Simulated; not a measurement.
Runs of the program on CrB2. Symmetry: P6/mmm, No. 191, hexagonal system. Conventional cell: a = 2.970 Å, b = 2.970 Å, c = 3.070 Å, α = 90.00°, β = 90.00°, γ = 120.00°. Around Cr (site symmetry 6/mmm) lie 12 B at 2.30 Å. Around B (site symmetry -6m2) lie 3 B at 1.71 Å.

| task | level | cell | k mesh | points for each segment of the path | atoms under strain | gap on the mesh (eV) | pressure (GPa) | moment (μB) |
| --- | --- | --- | --- | --- | --- | --- | --- | --- |
| band structure | PBEsol | as given | 10 × 10 × 9 | 14 | - | none | -11.3 | 1.15 |
| elastic constants | PBE | as given | 7 × 7 × 7 | - | relaxed | none | (b) | 1.38 |
| band structure | RPBE | as given | 10 × 10 × 9 | 14 | - | none | (a) | 1.33 |
| phonons | PBE | as given | 7 × 7 × 7 | - | - | none | - | 1.38 |
| relaxation of cell and atoms | PBEsol | relaxed | 10 × 10 × 9 | - | - | - | 0.0 | 0.53 |

Alike in all rows: potentials or basis built-in PAW; spin collinear, ferromagnetic start; cutoff (eV) 420; smearing fermi-dirac 0.05 eV.

Problem. Fill in the values left out.

Solution. (a) 1.3; (b) -3.4.

Caveats: a cell with one magnetic atom can't hold antiferromagnetic order, which such compounds often take; the PAW data sets come from PBE, with cores solved anew for the run's functional, which leaves a small shift of forces and pressure (some runs); the cell is more than 3 GPa from zero pressure, which shifts response properties (some runs); elastic constants of metals need much finer meshes, so these are rough (some runs); the plane-wave basis is chosen anew once the cell has moved, so the energies of steps on either side of that aren't comparable (some runs).

A gap of «none» marks a metal or a gap under the smearing width.

Wall time of the runs: RPBE band structure (3 atoms), 1.7 s; PBEsol band structure (3 atoms), 1.7 s; PBEsol cell relaxation (3 atoms), 6.7 s; PBE phonon run, 8.5 s; PBE elastic-constant run (3 atoms), 15 s. They ran on 2 threads of AMD EPYC 9R45 (Zen 5) or Intel Xeon Platinum 8488C (Sapphire Rapids). Launch command: `dft run input.yaml --threads 2 --pin off --max-ram 5632MiB --backend cpu --events-out ev --progress --plain --runs-dir out`. Each time covers all that its run computed. The hosts were shared, so the times are rough. The program was a development build.
